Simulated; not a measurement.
# ThRu2 (Fd-3m): reference runs

Aim: a first look at ThRu2 with PBE, on the cell as given and on a disturbed one, then over a range of volumes.

Program: an electronic-structure code. These are calculated values, not measurements. Logs are shortened: lines on timing, memory, paths and dates and some standing lists are left out, and cuts for length are marked.

### 1 The structure

It takes space group Fd-3m (No. 227, cubic). The conventional cell has a = 7.652 Å, b = 7.652 Å, c = 7.652 Å, α = 90.00°, β = 90.00°, γ = 90.00°. Th (site symmetry -43m) has 12 Ru at 3.17 Å and 4 Th at 3.31 Å as nearest neighbours. Ru (site symmetry -3m) has 6 Ru at 2.71 Å as nearest neighbours.

### 2 Single point, PBE

File input.yaml:

```yaml
crystal:
  lattice:
    - [0.0, 3.826, 3.826]
    - [3.826, 0.0, 3.826]
    - [3.826, 3.826, 0.0]
  atoms:
    - { symbol: Th, position: [0.75, 0.75, 0.75] }
    - { symbol: Th, position: [0.5, 0.5, 0.5] }
    - { symbol: Ru, position: [0.125, 0.625, 0.125] }
    - { symbol: Ru, position: [0.125, 0.125, 0.625] }
    - { symbol: Ru, position: [0.625, 0.125, 0.125] }
    - { symbol: Ru, position: [0.125, 0.125, 0.125] }
hamiltonian:
  xc: pbe
  pseudopotentials: { kind: paw }
kpoints:
  mp_grid: { grid: [6, 6, 6] }
scf:
  occupations: { method: fermi_dirac, width: 0.05 }
output:
  forces: true
  stress: true
  eigenvalues: true
  write_density: true
  write_potential: true
  elf: true
  volumetric_format: npy
```

Potentials or basis: built-in PAW.

Command:

```console
$ dft run input.yaml --threads 2 --pin off --max-ram 5120MiB --backend cpu --events-out ev --progress --plain --runs-dir out
```

Log:

```text
Warning: RAYON_NUM_THREADS=2 ignored (pool sized by the plan → 2); use --threads N
Engine: dft, aarch64-unknown-linux-gnu
Pseudopotentials: kind: paw
Pseudopotential: Th, paw, valence charge 12, recommended cutoff 420 eV (normal), Th.paw
Pseudopotential: Ru, paw, valence charge 16, recommended cutoff 420 eV (normal), Ru.paw
Functional definition: PBE
  parameter kappa = 0.804
  parameter beta = 0.06672455060314922
  exchange = pbe_x(kappa = kappa, mu = beta*pi^2/3)
  correlation = pbe_c(beta = beta)
Crystal: 6 atoms, lattice volume = 112.012 Å³
Basis set: ecut = 420 eV, 2133 PW (Γ), exchange–correlation on 80×80×80 points (8 copies of the dense FFT grid, shifted against one another)
Bands: 53, of which v1, the nominal top of the filled ones, is band 44 counted from 1 (43 counted from 0)
Symmetry: 48 space group operations
Space group: Fd-3m (ITA 227), of the structure as read, at distance tolerance 4.8e-5 Å
k-points: 16 of 216
Non-local potential: Th, projectors of the file, l = 0: 3, l = 1: 2, l = 2: 2, l = 3: 3
Non-local potential: Ru, projectors of the file, l = 0: 3, l = 1: 2, l = 2: 2, l = 3: 1
PAW form: soft (Blöchl's): semilocal exchange-correlation on the pseudo side does not see the compensation charge
PAW one-centre angular grid: Th, 590 points (default); XC on 64 Gauss nodes
PAW one-centre angular grid: Ru, 590 points (default); XC on 64 Gauss nodes
Initial density: superposition of atomic densities (neutral atoms: chi_scale 0, normalization atom), corrected by the library's trained network
Initial wavefunctions: pseudopotential atomic-orbital guess
Functional: x = pbe(κ = 0.804, μ = 0.2195149727645171), c = pbe(β = 0.06672455060314922)
SCF iter   1: F=—  HF=-49983.874268 eV  |F-HF|=—  |Δ(HF+E_count)|=         —  Δρ=3.92e-3  dr2=2.40e-2  ethr=1.77e-3  ⟨swp⟩=6.2  Hψ=3041  notcnv=0
preconditioner: auto → Kerker (q_TF=auto, 2.621 Å⁻¹)  [metal: Δε(μ)=0.026 eV  Ē_g=7.173 eV  σ=0.050 eV  W_gap=0.13  n_scr=26 (ndim 8)  ℏωp=25.3 eV  f_vac=0.000  D(μ)=7.46/eV (n_scr^D=64)]
SCF iter   2: F=—  HF=-49983.876859 eV  |F-HF|=—  |Δ(HF+E_count)|=   2.59e-3  Δρ=1.18e-3  dr2=7.37e-4  ethr=2.72e-5  ⟨swp⟩=2.1  Hψ=1278  notcnv=0  defer=2
SCF iter   3: F=—  HF=-49983.877211 eV  |F-HF|=—  |Δ(HF+E_count)|=   3.53e-4  Δρ=5.49e-4  dr2=1.65e-4  ethr=8.37e-7  ⟨swp⟩=2.2  Hψ=1370  notcnv=0  defer=2
SCF iter   4: F=—  HF=-49983.877295 eV  |F-HF|=—  |Δ(HF+E_count)|=   8.39e-5  Δρ=6.43e-5  dr2=2.45e-6  ethr=1.87e-7  ⟨swp⟩=2.2  Hψ=1338  notcnv=0  defer=2
SCF iter   5: F=—  HF=-49983.877295 eV  |F-HF|=—  |Δ(HF+E_count)|=   2.93e-7  Δρ=1.39e-5  dr2=7.90e-8  ethr=2.79e-9  ⟨swp⟩=2.3  Hψ=1570  notcnv=0  defer=2
SCF iter   6: F=-49983.877295 eV  HF=-49983.877295 eV  |F-HF|=1.43e-8  |Δ(HF+E_count)|=   4.96e-8  Δρ=3.68e-6  dr2=2.33e-8  ethr=8.97e-11  ⟨swp⟩=11.3  Hψ=5975  notcnv=0
SCF 1 converged in 6 iterations: F = -49983.877295 eV  dr2 = 2.33e-8
SCF converged after 6 iterations
Free energy (F): -49983.877295 eV
Harris-Foulkes:  -49983.877295 eV  (|F-HF|=1.43e-8)
Internal energy: -49983.816324 eV  (E = F + TS)
E sigma→0 (E₀):  -49983.846809 eV
Entropy (-TS):   -0.060971 eV (-10.162 meV/atom)
Fermi energy:    20.245747 eV
--- Per-component energies (eV) ---
  E_band       = -269.071714
  E_kinetic    = 2518.808956
  E_local      = -7299.452192  (includes V_loc(G=0)·N_el)
  E_nonlocal   = 1696.614527
  E_hartree    = 2557.425797
  E_xc         = -1541.596554
  E_vxc        = -1314.404355  (∫ρ·V_xc dr)
  E_paw        = -37944.386999  (= ΣΔE_a)
  E_vpaw       = -985.479098  (= ΣTr[D̂ρ^β])
  E_aug_tail   = -0.000714  (compensation charges beyond the density's cutoff)
  E_ewald      = -9971.229145
  E_smearing   = -0.060971  (= −TS)
  E_closure    = 0.000000  (closes the sum)
  Σ components = -49983.877295   (vs F -49983.877295, Δ=0.00e0)
--- Forces (eV/Å), atoms counted from 1 ---
  atom   1  Th     0.00000000     0.00000000     0.00000000
  atom   2  Th     0.00000000    -0.00000000     0.00000000
  atom   3  Ru     0.00000000    -0.00000000     0.00000000
  atom   4  Ru     0.00000000    -0.00000000    -0.00000000
  atom   5  Ru     0.00000000    -0.00000000     0.00000000
  atom   6  Ru     0.00000000     0.00000000     0.00000000
  max |Σ_I F_I| component: 3.70e-17 eV/Å
--- Stress (GPa, compression-positive) ---
        1.077192      -0.000000      -0.000000
        0.000000       1.077192      -0.000000
        0.000000       0.000000       1.077192
  P = ⅓ Tr σ = 1.0772 GPa (10.772 kbar)
--- Band table (eV; the first three rows and the last of 16) ---
  k-point 0: bands = ["-52.1204", "-52.0130", "-52.0130", "-52.0130", "-22.6999", "-22.2633", "-22.2633", "-22.2633", "-22.1159", "-22.1159", "-21.8295", "-21.8295", "-21.8295", "-21.8139", "-21.8139", "-21.8139", "-18.8244", "-18.4540", "2.5165", "2.5165", "2.5165", "3.7135", "3.7135", "3.7135", "13.7682", "15.1728", "15.6582", "15.6582", "15.6582", "16.9245", "16.9245", "17.8616", "17.8616", "17.8616", "18.9321", "18.9321", "19.6073", "19.6073", "19.6073", "19.8898", "19.8898", "19.8898", "20.0026", "20.0026", "21.2369", "21.2369", "21.2369", "21.7160", "22.0648", "22.1514", "22.1514", "22.1514", "22.4798"]
  k-point 1: bands = ["-52.1152", "-52.0184", "-52.0130", "-52.0130", "-22.6663", "-22.2567", "-22.2483", "-22.2483", "-22.1075", "-22.1075", "-21.8599", "-21.8512", "-21.8512", "-21.8295", "-21.8169", "-21.8169", "-18.8029", "-18.4730", "2.4953", "2.4953", "2.5364", "3.6725", "3.7475", "3.7475", "14.1191", "15.3964", "15.7873", "15.7873", "15.8789", "17.0007", "17.0007", "17.4704", "17.5288", "17.5288", "19.0335", "19.0335", "19.3564", "19.6100", "19.6100", "19.7687", "19.8601", "19.8601", "20.1673", "20.1673", "20.4153", "20.8002", "20.8002", "21.0728", "22.0427", "22.0427", "22.1782", "22.3583", "22.4829"]
  k-point 2: bands = ["-52.1024", "-52.0313", "-52.0130", "-52.0130", "-22.5914", "-22.2255", "-22.2196", "-22.2196", "-22.0726", "-22.0726", "-21.9773", "-21.9163", "-21.9163", "-21.8295", "-21.8178", "-21.8178", "-18.7521", "-18.5188", "2.4570", "2.4570", "2.5073", "3.6883", "3.8111", "3.8111", "14.8526", "15.7809", "16.0528", "16.0528", "16.4509", "16.9020", "17.1848", "17.1848", "17.3499", "17.3499", "18.5913", "18.7929", "18.7929", "19.0158", "19.0158", "19.1397", "19.5667", "19.8150", "19.8150", "20.2263", "20.2263", "20.7534", "20.8151", "20.8151", "22.1812", "22.1812", "22.1858", "22.4762", "22.7682"]
  k-point 15: bands = ["-52.0669", "-52.0669", "-52.0131", "-52.0131", "-22.3815", "-22.3815", "-22.1301", "-22.1301", "-22.0456", "-22.0456", "-22.0170", "-22.0170", "-21.9232", "-21.9232", "-21.8496", "-21.8496", "-18.6328", "-18.6328", "2.2731", "2.2731", "3.1050", "3.1050", "4.0221", "4.0221", "15.9998", "15.9998", "16.5300", "16.5300", "16.8639", "16.8639", "17.1139", "17.1139", "17.6846", "17.6846", "17.8783", "17.8783", "18.1044", "18.1044", "18.5149", "18.5149", "19.4385", "19.4385", "19.6488", "19.6488", "20.4594", "20.4594", "21.3258", "21.3258", "22.0069", "22.0069", "22.3822", "22.3822", "22.5972"]
```

Run time: 4.6 s. Hardware: 2 threads of Arm Neoverse V1, shared host; peak memory 0.45 GiB.

What came out:

```
Free energy            : -49983.8773 eV
Pressure               : 1.1 GPa
Band gap on the k mesh : none (metal or under the smearing width)
```

Caveat: spin-orbit coupling is left out, which moves the levels of the heavy elements.

### 3 Single point, PBE (atoms moved at random, drawn with an rms of 0.05 Å)

File input.yaml:

```yaml
crystal:
  lattice:
    - [0.0, 3.826, 3.826]
    - [3.826, 0.0, 3.826]
    - [3.826, 3.826, 0.0]
  atoms:
    - { symbol: Th, position: [0.74222, 0.751162, 0.7526] }
    - { symbol: Th, position: [0.504915, 0.495495, 0.503107] }
    - { symbol: Ru, position: [0.111833, 0.640128, 0.116642] }
    - { symbol: Ru, position: [0.122302, 0.109847, 0.62631] }
    - { symbol: Ru, position: [0.629046, 0.123755, 0.120567] }
    - { symbol: Ru, position: [0.129341, 0.123357, 0.131647] }
hamiltonian:
  xc: pbe
  pseudopotentials: { kind: paw }
kpoints:
  mp_grid: { grid: [6, 6, 6] }
scf:
  occupations: { method: fermi_dirac, width: 0.05 }
output:
  forces: true
  stress: true
  eigenvalues: true
```

Potentials or basis: built-in PAW.

Command:

```console
$ dft run input.yaml --threads 2 --pin off --max-ram 5120MiB --backend cpu --events-out ev --progress --plain --runs-dir out
```

Run time: 31 s. Hardware: 2 threads of Arm Neoverse V1, shared host; peak memory 0.7 GiB.

Results (log left out):

| Quantity | Value |
| --- | --- |
| Free energy | -49983.8063 eV |
| Pressure | 1.7 GPa |
| Largest force | 0.719 eV/Å |
| Band gap on the k mesh | none (metal or under the smearing width) |

Forces on the atoms (eV/Å):
```
Th  -0.262  0.116 -0.079
Th  -0.135 -0.320 -0.281
Ru  -0.158  0.650 -0.265
Ru   0.182 -0.076  0.588
Ru   0.494 -0.139  0.011
Ru  -0.121 -0.230  0.027
```

Stress tensor (GPa, compression positive):
```
 1.77  0.06  0.12
 0.06  1.79 -0.12
 0.12 -0.12  1.63
```

Levels at points of the mesh, in eV from the Fermi level:
```
              k point  band 41  band 42  band 43  band 44  band 45  band 46  band 47  band 48
   (0.00, 0.00, 0.00)    -0.38    -0.34    -0.28    -0.24     0.92     0.96     1.08     1.47
  (0.00, 0.00, -0.50)    -0.70    -0.48    -0.46     0.12     0.15     0.34     0.40     0.75
  (0.00, -0.50, 0.00)    -0.76    -0.50    -0.46     0.04     0.19     0.29     0.40     0.75
 (0.00, -0.50, -0.50)    -1.08    -1.07    -0.32    -0.25    -0.01     0.09     0.67     0.71
  (-0.50, 0.00, 0.00)    -0.77    -0.45    -0.43     0.10     0.16     0.41     0.44     0.74
 (-0.50, 0.00, -0.50)    -1.09    -1.07    -0.43    -0.21    -0.06     0.13     0.65     0.72
 (-0.50, -0.50, 0.00)    -1.09    -1.05    -0.30    -0.19    -0.04     0.07     0.63     0.75
(-0.50, -0.50, -0.50)    -0.77    -0.51    -0.46     0.09     0.19     0.29     0.37     0.74
```

Caveat: spin-orbit coupling is left out, which moves the levels of the heavy elements.

### 4 Single point, PBE, 17.92 Å³/atom (volume scaled by 0.96)

File input.yaml:

```yaml
crystal:
  lattice:
    - [0.0, 3.7742909586, 3.7742909586]
    - [3.7742909586, 0.0, 3.7742909586]
    - [3.7742909586, 3.7742909586, 0.0]
  atoms:
    - { symbol: Th, position: [0.75, 0.75, 0.75] }
    - { symbol: Th, position: [0.5, 0.5, 0.5] }
    - { symbol: Ru, position: [0.125, 0.625, 0.125] }
    - { symbol: Ru, position: [0.125, 0.125, 0.625] }
    - { symbol: Ru, position: [0.625, 0.125, 0.125] }
    - { symbol: Ru, position: [0.125, 0.125, 0.125] }
hamiltonian:
  xc: pbe
  pseudopotentials: { kind: paw }
kpoints:
  mp_grid: { grid: [6, 6, 6] }
scf:
  occupations: { method: fermi_dirac, width: 0.05 }
output:
  forces: true
  stress: true
  eigenvalues: true
```

Command:

```console
$ dft run input.yaml --threads 2 --pin off --max-ram 5120MiB --backend cpu --events-out ev --progress --plain --runs-dir out
```

Wall time 3 s (2 threads of Arm Neoverse V1, shared host); peak memory 0.43 GiB.

Results (log left out):

- Free energy: -49983.7410 eV
- Pressure: 9.0 GPa
- Band gap on the k mesh: none (metal or under the smearing width)

Caveat: spin-orbit coupling is left out, which moves the levels of the heavy elements.

### 5 Single point, PBE, 18.30 Å³/atom (volume scaled by 0.98)

input.yaml, as its differences from that of step 4:

```diff
@@ -2,5 +2,5 @@
   lattice:
-    - [0.0, 3.7742909586, 3.7742909586]
-    - [3.7742909586, 0.0, 3.7742909586]
-    - [3.7742909586, 3.7742909586, 0.0]
+    - [0.0, 3.8003213739, 3.8003213739]
+    - [3.8003213739, 0.0, 3.8003213739]
+    - [3.8003213739, 3.8003213739, 0.0]
   atoms:
@@ -23 +23,5 @@
   eigenvalues: true
+  write_density: true
+  write_potential: true
+  elf: true
+  volumetric_format: npy
```

Command:

```console
$ dft run input.yaml --threads 2 --pin off --max-ram 5120MiB --backend cpu --events-out ev --progress --plain --runs-dir out
```

It took 4 s on 2 threads of Arm Neoverse V1, shared host; peak memory 0.44 GiB.

Results (log left out):

```
Free energy            : -49983.8366 eV
Pressure               : 4.8 GPa
Band gap on the k mesh : none (metal or under the smearing width)
```

Caveat: spin-orbit coupling is left out, which moves the levels of the heavy elements.

### 6 Single point, PBE, 18.67 Å³/atom

input.yaml, as its differences from that of step 5:

```diff
@@ -2,5 +2,5 @@
   lattice:
-    - [0.0, 3.8003213739, 3.8003213739]
-    - [3.8003213739, 0.0, 3.8003213739]
-    - [3.8003213739, 3.8003213739, 0.0]
+    - [0.0, 3.826, 3.826]
+    - [3.826, 0.0, 3.826]
+    - [3.826, 3.826, 0.0]
   atoms:
```

Potentials or basis: built-in PAW.

Command:

```console
$ dft run input.yaml --threads 2 --pin off --max-ram 5120MiB --backend cpu --events-out ev --progress --plain --runs-dir out
```

Run time: 4.3 s. Hardware: 2 threads of Arm Neoverse V1, shared host; peak memory 0.45 GiB.

The run converged. Its results:

```
Free energy            : -49983.8773 eV
Pressure               : 1.1 GPa
Band gap on the k mesh : none (metal or under the smearing width)
```

Caveat: spin-orbit coupling is left out, which moves the levels of the heavy elements.

(Continued in part 2 of 2.)
